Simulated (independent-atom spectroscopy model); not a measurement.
Calculated thin-foil intensities (RBEB ionisation, xraylib yields and rates) for an ideal detector. Only a fixed set of main lines is modelled (Kα, Kβ; from Sc Lℓ, Lη, Lα, Lβ1-4,6,15, Lγ1-3; from Gd Mα and Mβ, which are rough), and Siegbahn partners within 80 eV are merged at their weighted mean. Lines under 0.5 % are left out. Conditions: 300 keV beam, spectrum up to 10 keV.

Q: Every element of the compound shows at least one peak. Which elements are present, and in what ratio?

| energy (keV) | relative intensity |
| --- | --- |
| 0.392 | 40.1 |
| 2.253 | 3.8 |
| 2.382 | 1.1 |
| 2.558 | 100.0 |
| 2.683 | 36.2 |
| 2.755 | 8.3 |
| 2.763 | 0.68 |
| 2.836 | 5.5 |
| 2.965 | 2.0 |
| 3.181 | 1.4 |

In this model the signal per atom, relative to the largest, is 0.401 for the peak at 0.392, 1.00 for the peak at 2.558.

A: RuN. Assignments: 0.392 N Kα1,2, 2.253 Ru Lℓ, 2.382 Ru Lη, 2.558 Ru Lα1,2, 2.683 Ru Lβ1, 2.755 Ru Lβ3,4, 2.763 Ru Lβ6, 2.836 Ru Lβ2,15, 2.965 Ru Lγ1, 3.181 Ru Lγ2,3. Intensity over signal per atom gives N 40.1/0.401 ≈ 100, Ru 100.0/1.00 ≈ 100, in the ratio 1 : 1.
